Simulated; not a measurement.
# TePtSe (P3m1): equation of state

How stiff is TePtSe in PBEsol, and what volume does it want? The cell is scaled to several volumes.

Program: an electronic-structure code. These are calculated values, not measurements. Logs are shortened: lines on timing, memory, paths and dates and some standing lists are left out, and cuts for length are marked.

### 1 Starting point

Symmetry: P3m1, No. 156, trigonal system. Conventional cell: a = 3.908 Å, b = 3.908 Å, c = 5.342 Å, α = 90.00°, β = 90.00°, γ = 120.00°. Pt (site symmetry 3m) has 3 Se at 2.59 Å and 3 Te at 2.65 Å as nearest neighbours. Around Te (site symmetry 3m) lie 3 Pt at 2.65 Å. Se (site symmetry 3m) is surrounded by 3 Pt at 2.59 Å.

The cell comes from a database or a generator and needn't be the stable form of this composition.

### 2 Equation of state, PBEsol

Potentials or basis: all-electron LAPW, scalar-relativistic.

This step only gathers the single runs of the series.

Results:

```
Equilibrium volume                        : 23.03 Å³/atom
Bulk modulus at fixed shape and positions : 114 GPa
Pressure derivative of the bulk modulus   : 5.0
```

Energy against volume, from the lowest point:
| volume (Å³/atom) | energy (meV/atom) |
| --- | --- |
| 22.137 | 13.41 |
| 22.608 | 2.86 |
| 23.079 | 0.00 |
| 23.550 | 3.94 |
| 24.021 | 13.91 |
| 24.492 | 29.20 |
| 24.962 | 49.20 |

Caveat: the cell was scaled at fixed shape and fractional positions, which overstates the stiffness of a crystal with free parameters, most of all of layers and chains. Spin-orbit coupling is left out, which matters for the levels of Pt, Te.

The PBEsol equation of state behind this (3 atoms in its input) took 4.5 min (wall time) on 2 threads of Arm Neoverse V1. The host was shared, so the time is rough. The program was a development build.
